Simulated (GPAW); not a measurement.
# Nb (Im-3m) in GPAW: notebook

Runs on Nb. Level: PBEsol. Tasks: relaxation of cell and atoms.

Everything below comes from runs of GPAW 26.7.0. Logs are shortened: lines on timing, memory, paths and dates and some standing lists are left out, and cuts for length are marked. The log counts tension as positive stress, the text compression.

**1. The crystal as given**

Symmetry: Im-3m, No. 229, cubic system. Conventional cell: a = 3.328 Å, b = 3.328 Å, c = 3.328 Å, α = 90.00°, β = 90.00°, γ = 90.00°. Around Nb (site symmetry m-3m) lie 8 Nb at 2.88 Å.

**2. Relaxation of cell and atoms, PBEsol**

File run.py:

```python
from ase import Atoms
from ase.filters import FrechetCellFilter
from ase.io import write
from ase.optimize import BFGS
from gpaw import GPAW, PW, setup_paths

setup_paths.insert(0, '.')

atoms = Atoms(['Nb'],
              cell=[[-1.66395, 1.66395, 1.66395],
                    [1.66395, -1.66395, 1.66395],
                    [1.66395, 1.66395, -1.66395]],
              scaled_positions=[[0.0, 0.0, 0.0]],
              pbc=True)

calc = GPAW(mode=PW(600),
            xc='PBEsol',
            kpts={'size': (11, 11, 11), 'gamma': True},
            occupations={'name': 'fermi-dirac', 'width': 0.05},
            nbands=15,
            convergence={'density': 1e-05, 'forces': 0.0001},
            maxiter=150,
            txt='gpaw.txt')
atoms.calc = calc
opt = BFGS(FrechetCellFilter(atoms), trajectory='relax.traj', logfile='-')
done = opt.run(fmax=0.02, steps=60)
calc.write('gs.gpw')
write('result.traj', atoms)
print('Converged:', done)
print('Cell:', atoms.cell.cellpar().round(4))
print('Volume:', round(atoms.get_volume(), 4))
print(atoms.get_scaled_positions().round(5))
```

Potentials or basis: PAW data sets generated in the run's folder for this functional, pw.

Launch:

```
gpaw-setup -f PBEsol Nb
OMP_NUM_THREADS=1 python run.py
```

gpaw.txt:

```text
__  _  _
 | _ |_)|_||  |
 |__||  | ||/\| - 26.7.0

Input parameters:
  mode=PW(ecut=600.0),
  convergence={'density': 1e-05, 'forces': 0.0001},
  kpts=MonkhorstPack(size=(11, 11, 11), gamma=True),
  maxiter=150,
  nbands=15,
  occupations=Occupations(name='fermi-dirac', width=0.05),
  xc=XC(name='PBEsol')

Diagonalizing LCAO Hamiltonian
Converting LCAO to pw mode

       Nb

Atoms  # Å, Bohr magnetons
|   | symbol |        x |        y |        z |    initial magnetic moments |
|---|--------|----------|----------|----------|-----------------------------|
| 0 |     Nb | 0.000000 | 0.000000 | 0.000000 | ( 0.0000,  0.0000,  0.0000) |

Unit cell  # Å
| periodic |         x |         y |         z |  lengths |     angles |
|----------|-----------|-----------|-----------|----------|------------|
|      yes | -1.663950 |  1.663950 |  1.663950 | 2.882046 | 109.471221 |
|      yes |  1.663950 | -1.663950 |  1.663950 | 2.882046 | 109.471221 |
|      yes |  1.663950 |  1.663950 | -1.663950 | 2.882046 | 109.471221 |

Number of symmetries: 48
Symmetry operations  # r_c * U_cc + t_c -> r_c
|    | kind |            matrix            |
|----|------|------------------------------|
|  0 |  σ   |  1, 1, 1,  0, 0,-1,  0,-1, 0 |
|  1 |  C4  |  1, 1, 1,  0, 0,-1, -1, 0, 0 |
|  2 |  C2  |  1, 1, 1,  0,-1, 0,  0, 0,-1 |
|  3 |  S6  |  1, 1, 1,  0,-1, 0, -1, 0, 0 |
|  4 |  S6  |  1, 1, 1, -1, 0, 0,  0, 0,-1 |
|  5 |  C4  |  1, 1, 1, -1, 0, 0,  0,-1, 0 |
|  6 |  E   |  1, 0, 0,  0, 1, 0,  0, 0, 1 |
|  7 |  σ   |  1, 0, 0,  0, 1, 0, -1,-1,-1 |
|  8 |  σ   |  1, 0, 0,  0, 0, 1,  0, 1, 0 |
[... 186 lines left out ...]
|          3 |       -18.840 |     2.000 |
|          4 |         5.006 |     2.000 |
|          5 |        11.259 |     0.001 |
|          6 |        11.259 |     0.001 |
|          7 |        11.259 |     0.001 |
|          8 |        14.076 |     0.000 |
|          9 |        14.076 |     0.000 |
|         10 |        25.245 |     0.000 |
|         11 |        25.245 |     0.000 |
|         12 |        25.245 |     0.000 |
|        ... |               |           |
|         14 |        35.511 |     0.000 |

No gap
No difference between direct/indirect transitions

Stress tensor  # eV/Ang^3
|         x |         y |        z |
|-----------|-----------|----------|
|  0.052728 | -0.000000 | 0.000000 |
| -0.000000 |  0.052728 | 0.000000 |
|  0.000000 |  0.000000 | 0.052728 |

Forces  # eV/Ang
|        x |       y |        z |
|----------|---------|----------|
| -0.00000 | 0.00000 | -0.00000 |  # Nb   0

Interpolating wave functions to new cell

       Nb

Atoms  # Å, Bohr magnetons
|   | symbol |         x |         y |         z |    initial magnetic moments |
|---|--------|-----------|-----------|-----------|-----------------------------|
| 0 |     Nb | -0.000000 | -0.000000 | -0.000000 | ( 0.0000,  0.0000,  0.0000) |

Unit cell  # Å
| periodic |         x |         y |         z |  lengths |     angles |
|----------|-----------|-----------|-----------|----------|------------|
|      yes | -1.641012 |  1.641012 |  1.641012 | 2.842316 | 109.471221 |
|      yes |  1.641012 | -1.641012 |  1.641012 | 2.842316 | 109.471221 |
|      yes |  1.641012 |  1.641012 | -1.641012 | 2.842316 | 109.471221 |

Number of symmetries: 48
Symmetry operations  # r_c * U_cc + t_c -> r_c
|    | kind |            matrix            |
|----|------|------------------------------|
|  0 |  σ   |  1, 1, 1,  0, 0,-1,  0,-1, 0 |
|  1 |  C4  |  1, 1, 1,  0, 0,-1, -1, 0, 0 |
|  2 |  C2  |  1, 1, 1,  0,-1, 0,  0, 0,-1 |
|  3 |  S6  |  1, 1, 1,  0,-1, 0, -1, 0, 0 |
|  4 |  S6  |  1, 1, 1, -1, 0, 0,  0, 0,-1 |
|  5 |  C4  |  1, 1, 1, -1, 0, 0,  0,-1, 0 |
|  6 |  E   |  1, 0, 0,  0, 1, 0,  0, 0, 1 |
|  7 |  σ   |  1, 0, 0,  0, 1, 0, -1,-1,-1 |
|  8 |  σ   |  1, 0, 0,  0, 0, 1,  0, 1, 0 |
[... 186 lines left out ...]
|          3 |       -18.106 |     2.000 |
|          4 |         5.521 |     2.000 |
|          5 |        11.837 |     0.001 |
|          6 |        11.837 |     0.001 |
|          7 |        11.837 |     0.001 |
|          8 |        14.791 |     0.000 |
|          9 |        14.791 |     0.000 |
|         10 |        25.964 |     0.000 |
|         11 |        25.964 |     0.000 |
|         12 |        25.964 |     0.000 |
|        ... |               |           |
|         14 |        36.725 |     0.000 |

No gap
No difference between direct/indirect transitions

Stress tensor  # eV/Ang^3
|         x |         y |         z |
|-----------|-----------|-----------|
|  0.010050 | -0.000000 | -0.000000 |
| -0.000000 |  0.010050 | -0.000000 |
| -0.000000 | -0.000000 |  0.010050 |

Forces  # eV/Ang
|        x |        y |       z |
|----------|----------|---------|
| -0.00000 | -0.00000 | 0.00000 |  # Nb   0

Interpolating wave functions to new cell

       Nb

Atoms  # Å, Bohr magnetons
|   | symbol |         x |         y |         z |    initial magnetic moments |
|---|--------|-----------|-----------|-----------|-----------------------------|
| 0 |     Nb | -0.000000 | -0.000000 | -0.000000 | ( 0.0000,  0.0000,  0.0000) |

Unit cell  # Å
| periodic |         x |         y |         z |  lengths |     angles |
|----------|-----------|-----------|-----------|----------|------------|
|      yes | -1.635923 |  1.635923 |  1.635923 | 2.833502 | 109.471221 |
|      yes |  1.635923 | -1.635923 |  1.635923 | 2.833502 | 109.471221 |
|      yes |  1.635923 |  1.635923 | -1.635923 | 2.833502 | 109.471221 |

Number of symmetries: 48
Symmetry operations  # r_c * U_cc + t_c -> r_c
|    | kind |            matrix            |
|----|------|------------------------------|
|  0 |  σ   |  1, 1, 1,  0, 0,-1,  0,-1, 0 |
|  1 |  C4  |  1, 1, 1,  0, 0,-1, -1, 0, 0 |
|  2 |  C2  |  1, 1, 1,  0,-1, 0,  0, 0,-1 |
|  3 |  S6  |  1, 1, 1,  0,-1, 0, -1, 0, 0 |
|  4 |  S6  |  1, 1, 1, -1, 0, 0,  0, 0,-1 |
|  5 |  C4  |  1, 1, 1, -1, 0, 0,  0,-1, 0 |
|  6 |  E   |  1, 0, 0,  0, 1, 0,  0, 0, 1 |
|  7 |  σ   |  1, 0, 0,  0, 1, 0, -1,-1,-1 |
|  8 |  σ   |  1, 0, 0,  0, 0, 1,  0, 1, 0 |
[... 185 lines left out ...]
|          3 |       -17.938 |     2.000 |
|          4 |         5.641 |     2.000 |
|          5 |        11.969 |     0.001 |
|          6 |        11.969 |     0.001 |
|          7 |        11.969 |     0.001 |
|          8 |        14.954 |     0.000 |
|          9 |        14.954 |     0.000 |
|         10 |        26.128 |     0.000 |
|         11 |        26.128 |     0.000 |
|         12 |        26.128 |     0.000 |
|        ... |               |           |
|         14 |        37.002 |     0.000 |

No gap
No difference between direct/indirect transitions

Stress tensor  # eV/Ang^3
|         x |         y |         z |
|-----------|-----------|-----------|
| -0.000253 | -0.000000 |  0.000000 |
| -0.000000 | -0.000253 | -0.000000 |
|  0.000000 | -0.000000 | -0.000253 |

Forces  # eV/Ang
|        x |        y |        z |
|----------|----------|----------|
| -0.00000 | -0.00000 | -0.00000 |  # Nb   0

# Writing to gs.gpw (mode='')
```

Run time: 29 s. Hardware: 1 thread of Arm Neoverse V2, shared host; peak memory 0.15 GiB.

What came out:

```
Free energy                            : -11.0822 eV
Relaxed volume                         : 17.51 Å³/atom
Relaxed cell                           : a = 2.834 Å, b = 2.834 Å, c = 2.834 Å, α = 109.47°, β = 109.47°, γ = 109.47°
Space group after relaxing (to 0.05 Å) : Im-3m (No. 229)
Energy gained by relaxing              : 24.0 meV/atom
Ionic steps                            : 3
Pressure after relaxing                : 0.0 GPa
Band gap on the k mesh                 : none (metal or under the smearing width)
```

The path:
| step | energy change (eV) | largest force (eV/Å) | pressure (GPa) | volume (Å³) |
| --- | --- | --- | --- | --- |
| 1 | 0.0000 | 0.0000 | -8.45 | 18.43 |
| 2 | -0.0234 | 0.0000 | -1.61 | 17.68 |
| 3 | -0.0240 | 0.0000 | 0.04 | 17.51 |

Final structure:
```
CELL_PARAMETERS angstrom
-1.63592 1.63592 1.63592
1.63592 -1.63592 1.63592
1.63592 1.63592 -1.63592
ATOMIC_POSITIONS crystal
Nb 0.00000 0.00000 0.00000
```

Caveat: the real-space grid changes only in steps as the cell moves.

**3. Relaxation of cell and atoms, PBEsol, target pressure 2 GPa, at which the enthalpy is minimised**

Edit run.py of step 2 so:

```diff
@@ -4,2 +4,3 @@
 from ase.optimize import BFGS
+from ase.units import GPa
 from gpaw import GPAW, PW, setup_paths
@@ -24,3 +25,3 @@
 atoms.calc = calc
-opt = BFGS(FrechetCellFilter(atoms), trajectory='relax.traj', logfile='-')
+opt = BFGS(FrechetCellFilter(atoms, scalar_pressure=2 * GPa), trajectory='relax.traj', logfile='-')
 done = opt.run(fmax=0.02, steps=60)
```

Potentials or basis: PAW data sets generated in the run's folder for this functional, pw.

Launch:

```
gpaw-setup -f PBEsol Nb
OMP_NUM_THREADS=1 python run.py
```

gpaw.txt:

```text
__  _  _
 | _ |_)|_||  |
 |__||  | ||/\| - 26.7.0

Input parameters:
  mode=PW(ecut=600.0),
  convergence={'density': 1e-05, 'forces': 0.0001},
  kpts=MonkhorstPack(size=(11, 11, 11), gamma=True),
  maxiter=150,
  nbands=15,
  occupations=Occupations(name='fermi-dirac', width=0.05),
  xc=XC(name='PBEsol')

Diagonalizing LCAO Hamiltonian
Converting LCAO to pw mode

       Nb

Atoms  # Å, Bohr magnetons
|   | symbol |        x |        y |        z |    initial magnetic moments |
|---|--------|----------|----------|----------|-----------------------------|
| 0 |     Nb | 0.000000 | 0.000000 | 0.000000 | ( 0.0000,  0.0000,  0.0000) |

Unit cell  # Å
| periodic |         x |         y |         z |  lengths |     angles |
|----------|-----------|-----------|-----------|----------|------------|
|      yes | -1.663950 |  1.663950 |  1.663950 | 2.882046 | 109.471221 |
|      yes |  1.663950 | -1.663950 |  1.663950 | 2.882046 | 109.471221 |
|      yes |  1.663950 |  1.663950 | -1.663950 | 2.882046 | 109.471221 |

Number of symmetries: 48
Symmetry operations  # r_c * U_cc + t_c -> r_c
|    | kind |            matrix            |
|----|------|------------------------------|
|  0 |  σ   |  1, 1, 1,  0, 0,-1,  0,-1, 0 |
|  1 |  C4  |  1, 1, 1,  0, 0,-1, -1, 0, 0 |
|  2 |  C2  |  1, 1, 1,  0,-1, 0,  0, 0,-1 |
|  3 |  S6  |  1, 1, 1,  0,-1, 0, -1, 0, 0 |
|  4 |  S6  |  1, 1, 1, -1, 0, 0,  0, 0,-1 |
|  5 |  C4  |  1, 1, 1, -1, 0, 0,  0,-1, 0 |
|  6 |  E   |  1, 0, 0,  0, 1, 0,  0, 0, 1 |
|  7 |  σ   |  1, 0, 0,  0, 1, 0, -1,-1,-1 |
|  8 |  σ   |  1, 0, 0,  0, 0, 1,  0, 1, 0 |
|  9 |  C3  |  1, 0, 0,  0, 0, 1, -1,-1,-1 |
| 10 |  C3  |  1, 0, 0, -1,-1,-1,  0, 1, 0 |
| 11 |  σ   |  1, 0, 0, -1,-1,-1,  0, 0, 1 |
| 12 |  σ   |  0, 1, 0,  1, 0, 0,  0, 0, 1 |
| 13 |  C2  |  0, 1, 0,  1, 0, 0, -1,-1,-1 |
| 14 |  C3  |  0, 1, 0,  0, 0, 1,  1, 0, 0 |
| 15 |  S4  |  0, 1, 0,  0, 0, 1, -1,-1,-1 |
| 16 |  S4  |  0, 1, 0, -1,-1,-1,  1, 0, 0 |
[... 172 lines left out ...]
Eigenvalues  # (at kpt = [0.000, 0.000, 0.000])
| band index |      eig [eV] | occ [0-2] |
|------------|---------------|-----------|
|          0 |       -43.426 |     2.000 |
|          1 |       -18.840 |     2.000 |
|          2 |       -18.840 |     2.000 |
|          3 |       -18.840 |     2.000 |
|          4 |         5.006 |     2.000 |
|          5 |        11.259 |     0.001 |
|          6 |        11.259 |     0.001 |
|          7 |        11.259 |     0.001 |
|          8 |        14.076 |     0.000 |
|          9 |        14.076 |     0.000 |
|         10 |        25.245 |     0.000 |
|         11 |        25.245 |     0.000 |
|         12 |        25.245 |     0.000 |
|        ... |               |           |
|         14 |        35.511 |     0.000 |

No gap
No difference between direct/indirect transitions

Stress tensor  # eV/Ang^3
|         x |         y |        z |
|-----------|-----------|----------|
|  0.052728 | -0.000000 | 0.000000 |
| -0.000000 |  0.052728 | 0.000000 |
|  0.000000 |  0.000000 | 0.052728 |

Forces  # eV/Ang
|        x |       y |        z |
|----------|---------|----------|
| -0.00000 | 0.00000 | -0.00000 |  # Nb   0

Interpolating wave functions to new cell

       Nb

Atoms  # Å, Bohr magnetons
|   | symbol |         x |         y |         z |    initial magnetic moments |
|---|--------|-----------|-----------|-----------|-----------------------------|
| 0 |     Nb | -0.000000 | -0.000000 | -0.000000 | ( 0.0000,  0.0000,  0.0000) |

Unit cell  # Å
| periodic |         x |         y |         z |  lengths |     angles |
|----------|-----------|-----------|-----------|----------|------------|
|      yes | -1.635628 |  1.635628 |  1.635628 | 2.832991 | 109.471221 |
|      yes |  1.635628 | -1.635628 |  1.635628 | 2.832991 | 109.471221 |
|      yes |  1.635628 |  1.635628 | -1.635628 | 2.832991 | 109.471221 |

Number of symmetries: 48
Symmetry operations  # r_c * U_cc + t_c -> r_c
|    | kind |            matrix            |
|----|------|------------------------------|
|  0 |  σ   |  1, 1, 1,  0, 0,-1,  0,-1, 0 |
|  1 |  C4  |  1, 1, 1,  0, 0,-1, -1, 0, 0 |
|  2 |  C2  |  1, 1, 1,  0,-1, 0,  0, 0,-1 |
|  3 |  S6  |  1, 1, 1,  0,-1, 0, -1, 0, 0 |
|  4 |  S6  |  1, 1, 1, -1, 0, 0,  0, 0,-1 |
|  5 |  C4  |  1, 1, 1, -1, 0, 0,  0,-1, 0 |
|  6 |  E   |  1, 0, 0,  0, 1, 0,  0, 0, 1 |
|  7 |  σ   |  1, 0, 0,  0, 1, 0, -1,-1,-1 |
|  8 |  σ   |  1, 0, 0,  0, 0, 1,  0, 1, 0 |
|  9 |  C3  |  1, 0, 0,  0, 0, 1, -1,-1,-1 |
| 10 |  C3  |  1, 0, 0, -1,-1,-1,  0, 1, 0 |
| 11 |  σ   |  1, 0, 0, -1,-1,-1,  0, 0, 1 |
| 12 |  σ   |  0, 1, 0,  1, 0, 0,  0, 0, 1 |
| 13 |  C2  |  0, 1, 0,  1, 0, 0, -1,-1,-1 |
| 14 |  C3  |  0, 1, 0,  0, 0, 1,  1, 0, 0 |
| 15 |  S4  |  0, 1, 0,  0, 0, 1, -1,-1,-1 |
| 16 |  S4  |  0, 1, 0, -1,-1,-1,  1, 0, 0 |
[... 172 lines left out ...]
Eigenvalues  # (at kpt = [0.000, 0.000, 0.000])
| band index |      eig [eV] | occ [0-2] |
|------------|---------------|-----------|
|          0 |       -42.625 |     2.000 |
|          1 |       -17.928 |     2.000 |
|          2 |       -17.928 |     2.000 |
|          3 |       -17.928 |     2.000 |
|          4 |         5.648 |     2.000 |
|          5 |        11.977 |     0.001 |
|          6 |        11.977 |     0.001 |
|          7 |        11.977 |     0.001 |
|          8 |        14.963 |     0.000 |
|          9 |        14.963 |     0.000 |
|         10 |        26.137 |     0.000 |
|         11 |        26.137 |     0.000 |
|         12 |        26.137 |     0.000 |
|        ... |               |           |
|         14 |        37.018 |     0.000 |

No gap
No difference between direct/indirect transitions

Stress tensor  # eV/Ang^3
|         x |         y |         z |
|-----------|-----------|-----------|
| -0.000861 |  0.000000 | -0.000000 |
|  0.000000 | -0.000861 | -0.000000 |
| -0.000000 | -0.000000 | -0.000861 |

Forces  # eV/Ang
|       x |        y |        z |
|---------|----------|----------|
| 0.00000 | -0.00000 | -0.00000 |  # Nb   0

Interpolating wave functions to new cell

       Nb

Atoms  # Å, Bohr magnetons
|   | symbol |         x |        y |        z |    initial magnetic moments |
|---|--------|-----------|----------|----------|-----------------------------|
| 0 |     Nb | -0.000000 | 0.000000 | 0.000000 | ( 0.0000,  0.0000,  0.0000) |

Unit cell  # Å
| periodic |         x |         y |         z |  lengths |     angles |
|----------|-----------|-----------|-----------|----------|------------|
|      yes | -1.629916 |  1.629916 |  1.629916 | 2.823098 | 109.471221 |
|      yes |  1.629916 | -1.629916 |  1.629916 | 2.823098 | 109.471221 |
|      yes |  1.629916 |  1.629916 | -1.629916 | 2.823098 | 109.471221 |

Number of symmetries: 48
Symmetry operations  # r_c * U_cc + t_c -> r_c
|    | kind |            matrix            |
|----|------|------------------------------|
|  0 |  σ   |  1, 1, 1,  0, 0,-1,  0,-1, 0 |
|  1 |  C4  |  1, 1, 1,  0, 0,-1, -1, 0, 0 |
|  2 |  C2  |  1, 1, 1,  0,-1, 0,  0, 0,-1 |
|  3 |  S6  |  1, 1, 1,  0,-1, 0, -1, 0, 0 |
|  4 |  S6  |  1, 1, 1, -1, 0, 0,  0, 0,-1 |
|  5 |  C4  |  1, 1, 1, -1, 0, 0,  0,-1, 0 |
|  6 |  E   |  1, 0, 0,  0, 1, 0,  0, 0, 1 |
|  7 |  σ   |  1, 0, 0,  0, 1, 0, -1,-1,-1 |
|  8 |  σ   |  1, 0, 0,  0, 0, 1,  0, 1, 0 |
|  9 |  C3  |  1, 0, 0,  0, 0, 1, -1,-1,-1 |
| 10 |  C3  |  1, 0, 0, -1,-1,-1,  0, 1, 0 |
| 11 |  σ   |  1, 0, 0, -1,-1,-1,  0, 0, 1 |
| 12 |  σ   |  0, 1, 0,  1, 0, 0,  0, 0, 1 |
| 13 |  C2  |  0, 1, 0,  1, 0, 0, -1,-1,-1 |
| 14 |  C3  |  0, 1, 0,  0, 0, 1,  1, 0, 0 |
| 15 |  S4  |  0, 1, 0,  0, 0, 1, -1,-1,-1 |
| 16 |  S4  |  0, 1, 0, -1,-1,-1,  1, 0, 0 |
[... 171 lines left out ...]
Eigenvalues  # (at kpt = [0.000, 0.000, 0.000])
| band index |      eig [eV] | occ [0-2] |
|------------|---------------|-----------|
|          0 |       -42.458 |     2.000 |
|          1 |       -17.737 |     2.000 |
|          2 |       -17.737 |     2.000 |
|          3 |       -17.737 |     2.000 |
|          4 |         5.784 |     2.000 |
|          5 |        12.126 |     0.001 |
|          6 |        12.126 |     0.001 |
|          7 |        12.126 |     0.001 |
|          8 |        15.148 |     0.000 |
|          9 |        15.148 |     0.000 |
|         10 |        26.322 |     0.000 |
|         11 |        26.322 |     0.000 |
|         12 |        26.322 |     0.000 |
|        ... |               |           |
|         14 |        37.332 |     0.000 |

No gap
No difference between direct/indirect transitions

Stress tensor  # eV/Ang^3
|         x |         y |         z |
|-----------|-----------|-----------|
| -0.012812 |  0.000000 |  0.000000 |
|  0.000000 | -0.012812 | -0.000000 |
|  0.000000 | -0.000000 | -0.012812 |

Forces  # eV/Ang
|       x |       y |        z |
|---------|---------|----------|
| 0.00000 | 0.00000 | -0.00000 |  # Nb   0

# Writing to gs.gpw (mode='')
```

Wall time 26 s (1 thread of Arm Neoverse V2, shared host); peak memory 0.15 GiB.

What came out:

| Quantity | Value |
| --- | --- |
| Free energy | -11.0809 eV |
| Relaxed volume | 17.32 Å³/atom |
| Relaxed cell | a = 2.823 Å, b = 2.823 Å, c = 2.823 Å, α = 109.47°, β = 109.47°, γ = 109.47° |
| Space group after relaxing (to 0.05 Å) | Im-3m (No. 229) |
| Energy change on relaxing (the enthalpy is what falls) | -22.6 meV/atom |
| Ionic steps | 3 |
| Pressure after relaxing | 2.1 GPa |
| Band gap on the k mesh | none (metal or under the smearing width) |

The path:
```
step  energy change (eV)  largest force (eV/Å)  pressure (GPa)  volume (Å³)
   1              0.0000                0.0000           -8.45        18.43
   2             -0.0240                0.0000            0.14        17.50
   3             -0.0226                0.0000            2.05        17.32
```

Final structure:
```
Nb
1.0
    -1.62992    1.62992    1.62992
     1.62992   -1.62992    1.62992
     1.62992    1.62992   -1.62992
Nb
1
Cartesian
  0.0000 0.0000 0.0000
```

Caveat: the real-space grid changes only in steps as the cell moves.

(Part 1 of 2 ends here.)
